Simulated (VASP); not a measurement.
Runs of VASP 6.6.1 on ScPt. Symmetry: Pm-3m, No. 221, cubic system. Conventional cell: a = 3.270 Å, b = 3.270 Å, c = 3.270 Å, α = 90.00°, β = 90.00°, γ = 90.00°. Around Sc (site symmetry m-3m) lie 8 Pt at 2.83 Å. Pt (site symmetry m-3m) is surrounded by 8 Sc at 2.83 Å. 

```tsv
task	cell	k mesh	cutoff (eV)	gap on the mesh (eV)	pressure (GPa)
single point	Pm-3m, 17.48 Å³/atom	6 × 6 × 6	520	none	3.9
single point	Pm-3m, 18.02 Å³/atom	14 × 14 × 14	520	none	(a)
single point	Pm-3m, 19.11 Å³/atom	14 × 14 × 14	520	none	-7.0
relaxation of cell and atoms	relaxed	14 × 14 × 14	600	none	0.0
```

Alike in all rows: level PBE; potentials or basis VASP PAW PBE potentials, release 64 (Sc_sv, Pt); no spin polarisation; smearing gaussian 0.1 eV.

Problem. Estimate the missing entries.

Solution. (a) 0.2.

A k mesh can miss the band edges, and the runs leave out spin-orbit coupling on Pt.

A gap of «none» marks a metal or a gap under the smearing width.

Wall times with 2 atoms in the input: PBE single point (3 runs), 5.9 to 50 s each; PBE cell relaxation, 2.1 min. They ran on one MPI rank of Intel Xeon Platinum 8488C (Sapphire Rapids). The times give a sense of scale, and aren't a controlled comparison. The hosts were shared, so the times are rough.
